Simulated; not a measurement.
The system is CrBrO.

```xyz
6
Lattice="3.2320 0.0000 0.0000 0.0000 3.8630 0.0000 0.0000 0.0000 8.3600" Properties=species:S:1:pos:R:3 pbc="T T T"
Br    1.6160    0.0000    5.6848
Br    0.0000    1.9315    2.6752
Cr    0.0000    0.0000    7.5073
Cr    1.6160    1.9315    0.8527
O     1.6160    0.0000    0.2926
O     0.0000    1.9315    8.0674
```

Base run:

```yaml
Program: an electronic-structure code
Functional: r2SCAN
Potentials_or_basis: built-in PAW
Cutoff: "500 eV (not typed: the program's choice for these potentials)"
k_mesh: 8 × 7 × 4
Occupations: fermi-dirac, width 0.05 eV
Spin: collinear spin, ferromagnetic start
Starting_moments: "[0.0, 0.0, 3.0, 3.0, 0.0, 0.0] μB"
```

Its results: band gap on the k mesh 1.15 eV, indirect (least direct gap 1.28 eV); pressure 3.9 GPa; net moment 6.00 μB per cell; site moments Br +0.00; Cr +2.44; O +0.02 μB; largest force 1.330 eV/Å.

**Question.** The run is repeated on the same cell with these changes: functional from r2SCAN to LDA; cutoff from 500 eV (not typed: the program's choice for these potentials) to 420 eV (not typed: the program's choice for these potentials). What comes out?

**Answer.** Band gap on the k mesh none (metal or under the smearing width); pressure -2.8 GPa; net moment 6.00 μB per cell; site moments Br +0.01; Cr +2.38; O +0.01 μB; largest force 0.893 eV/Å.

r2SCAN gives the wider gap, since meta-GGAs in the generalised Kohn-Sham scheme recover part of the derivative discontinuity.

Caveats: only a ferromagnetic start was run, and an antiferromagnetic order may lie lower in energy; the PAW data sets come from PBE, with cores solved anew for the run's functional, which leaves a small shift of forces and pressure; the magnetic or orbital state may not be the lowest (some runs); forces of over 1 eV/Å show positions far from the minimum, so gaps and moduli don't describe the material at rest (some runs); semilocal functionals often make such compounds metallic where correlation or magnetic order opens a gap, which also shifts bond lengths (some runs).

A k mesh can miss the band edges.

Wall time of the runs with 6 atoms in the input: LDA band structure, 2.1 min; r2SCAN band structure, 3.9 min. They ran on 2 threads of Intel Xeon at 2.5 GHz (Skylake/Cascade Lake). Launch command: `dft run input.yaml --threads 2 --pin off --max-ram 5632MiB --backend cpu --events-out ev --progress --plain --runs-dir out`. Each time covers all that its run computed. The hosts were shared, and the program was a development build.
